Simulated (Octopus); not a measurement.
# ZrS2 (P-3m1) in Octopus: runs at scaled volumes, part 2 of 2

Octopus 16.4. Earlier steps stand in the parts before.

## (3) Equation of state, PBEsol, 24.24 Å³/atom (volume scaled by 1.02)

Contents of inp:

```
CalculationMode = gs
UnitsOutput = eV_Angstrom
PeriodicDimensions = 3
ExperimentalFeatures = yes
PseudopotentialSet = pseudodojo_pbesol
%LatticeParameters
 1*angstrom | 1*angstrom | 1*angstrom
%
%LatticeVectors
 3.7158295043 | 0 | 0
 -1.8579147522 | 3.2180027468 | 0
 0 | 0 | 6.0810853085
%
%ReducedCoordinates
 "Zr" | 0 | 0 | 0
 "S" | 0.3333333333 | 0.6666666667 | 0.23790997
 "S" | 0.6666666667 | 0.3333333333 | 0.76209003
%
%Spacing
 0.13762331*angstrom | 0.13762331*angstrom | 0.13820648*angstrom
%
DerivativesOrder = 8
%KPointsGrid
 8 | 8 | 5
%
KPointsUseSymmetries = yes
XCFunctional = gga_x_pbe_sol + gga_c_pbe_sol
SmearingFunction = fermi_dirac
Smearing = 0.05*eV
ExtraStates = 9
Eigensolver = chebyshev_filter
ConvRelDens = 3e-7
MaximumIter = 120
```

Potentials or basis: pseudodojo_pbesol (PseudoDojo 0.4, PBEsol).

The run is started by

```
$ OMP_NUM_THREADS=1 octopus > out.log
```

out.log:

```text
Running octopus

[... 13 lines left out ...]

Input: [AllElectronType = no]
Input: [PseudopotentialSet = pseudodojo_pbesol]
Reading Coordinates from ReducedCoordinates block

****************************** Species *******************************
  Species 'Zr'
    type             : pseudopotential
    file             : 'Zr.upf'
    file format      : UPF2
    valence charge   : 12.0
    atomic number    :  40
    form on file     : kleinman-bylander
    lmax             : 2
    llocal           : -1
    projectors per l : 2
    total projectors : 6
    application form : kleinman-bylander
    orbitals         : 10
    bound orbitals   : 10

  Species 'S'
    type             : pseudopotential
    file             : 'S.upf'
    file format      : UPF2
    valence charge   : 6.0
[... 330 lines left out ...]

*********************** SCF CYCLE ITER #    2 ************************
 etot  = -1.99238531E+03 abs_ev   =  2.01E+00 rel_ev   =  7.57E-03
 ediff =        6.43E-01 abs_dens =  1.07E+00 rel_dens =  4.45E-02
Matrix vector products: 1000
Converged eigenvectors: 0
[... 175 lines left out ...]
*********************** SCF CYCLE ITER #   17 ************************
 etot  = -1.98103875E+03 abs_ev   =  6.93E-05 rel_ev   =  2.63E-07
 ediff =        4.46E-06 abs_dens =  2.63E-06 rel_dens =  1.10E-07
Matrix vector products: 1000
Converged eigenvectors: 0

#  State  KPoint  Eigenvalue [eV]  Occupation    Error
      1       1      -46.047643    2.000000   ( 7.9E-08)
      1       3      -46.047643    2.000000   ( 6.6E-08)
      1       9      -46.047642    2.000000   ( 6.6E-08)
      1       2      -46.045309    2.000000   ( 6.6E-08)
      1       6      -46.045309    2.000000   ( 6.6E-08)
      1       5      -46.045309    2.000000   ( 6.6E-08)
      1      14      -46.045308    2.000000   ( 6.6E-08)
      1      13      -46.045308    2.000000   ( 6.6E-08)
[... 23 lines left out ...]
     21       3       13.260307    0.000000   ( 3.8E-03)
     21      16       13.309177    0.000000   ( 2.5E-02)
     21       2       13.418356    0.000000   ( 1.5E-02)
     21      40       13.418989    0.000000   ( 8.5E-03)
     21      31       13.481158    0.000000   ( 9.0E-03)
     21      32       13.611583    0.000000   ( 8.2E-03)
     21       1       13.678292    0.000000   ( 3.5E-02)
     21      33       13.762083    0.000000   ( 1.0E-02)

Density of states:

-------------------------%--------------------------------------------
-------------------------%--------------------------------------------
-------------------------%--------------------------------------------
-------------------------%--------------------------------------------
-------------------------%----------------------------%---------------
-------------------------%-----------------%---------%%-----%---------
-------------------------%-----------------%---------%%%----%-%----%--
%------------------------%-----------------%--------%%%%----%-%--%-%%-
%------------------------%-----------------%%-------%%%%%-%%%-%%-%%%%-
%------------------------%-----------------%%-------%%%%%-%%%-%%%%%%%-
                                                         ^

Fermi energy =     3.401238 eV

**********************************************************************

Info: SCF converged in   17 iterations

** Warning:
**   Some of the states are not fully converged!

Info: Number of matrix-vector products:      17000
Info: Finished writing information to 'restart/gs'.

Octopus emitted 21 warnings.
```

Hardware: 1 thread of AMD EPYC 7R43 (Zen 3), shared host.

What came out:

- Free energy: -1981.0387 eV
- Largest force: 0.357 eV/Å
- Band gap on the k mesh: 0.99 eV, indirect (least direct gap 1.57 eV)

Caveat: an odd mesh through Γ misses points on the zone boundary, where band edges often lie; this functional lacks dispersion, which binds the layers, so the pressure and a relaxed spacing across them are unreliable.

## (4) Equation of state, PBEsol, 22.81 Å³/atom (volume scaled by 0.96)

inp: that of step 3 with these lines changed.

```diff
@@ -9,5 +9,5 @@
 %LatticeVectors
- 3.7158295043 | 0 | 0
- -1.8579147522 | 3.2180027468 | 0
- 0 | 0 | 6.0810853085
+ 3.6414928861 | 0 | 0
+ -1.8207464431 | 3.1536253471 | 0
+ 0 | 0 | 5.9594308256
 %
@@ -19,3 +19,3 @@
 %Spacing
- 0.13762331*angstrom | 0.13762331*angstrom | 0.13820648*angstrom
+ 0.13487011*angstrom | 0.13487011*angstrom | 0.13544161*angstrom
 %
@@ -33 +33,6 @@
 MaximumIter = 120
+%Output
+ density | cube
+ elf | cube
+ potential | cube
+%
```

The run is started by

```
$ OMP_NUM_THREADS=1 octopus > out.log
```

Hardware: 1 thread of AMD EPYC 7R43 (Zen 3), shared host.

It converged, with:

| Property | Result |
| --- | --- |
| Free energy | -1981.0781 eV |
| Largest force | 0.346 eV/Å |
| Band gap on the k mesh | 0.95 eV, indirect (least direct gap 1.60 eV) |

Caveat: an odd mesh through Γ misses points on the zone boundary, where band edges often lie; this functional lacks dispersion, which binds the layers, so the pressure and a relaxed spacing across them are unreliable.

## (5) Equation of state, PBEsol, 24.71 Å³/atom (volume scaled by 1.04)

inp: that of step 4 with these lines changed.

```diff
@@ -9,5 +9,5 @@
 %LatticeVectors
- 3.6414928861 | 0 | 0
- -1.8207464431 | 3.1536253471 | 0
- 0 | 0 | 5.9594308256
+ 3.7399589434 | 0 | 0
+ -1.8699794717 | 3.2388994541 | 0
+ 0 | 0 | 6.1205739819
 %
@@ -19,3 +19,3 @@
 %Spacing
- 0.13487011*angstrom | 0.13487011*angstrom | 0.13544161*angstrom
+ 0.13851700*angstrom | 0.13851700*angstrom | 0.13910395*angstrom
 %
```

The run is started by

```
$ OMP_NUM_THREADS=1 octopus > out.log
```

Hardware: 1 thread of AMD EPYC 7R43 (Zen 3), shared host.

The run converged. Its results:

- Free energy: -1980.9953 eV
- Largest force: 0.559 eV/Å
- Band gap on the k mesh: 1.00 eV, indirect (least direct gap 1.56 eV)

Caveat: an odd mesh through Γ misses points on the zone boundary, where band edges often lie; this functional lacks dispersion, which binds the layers, so the pressure and a relaxed spacing across them are unreliable.
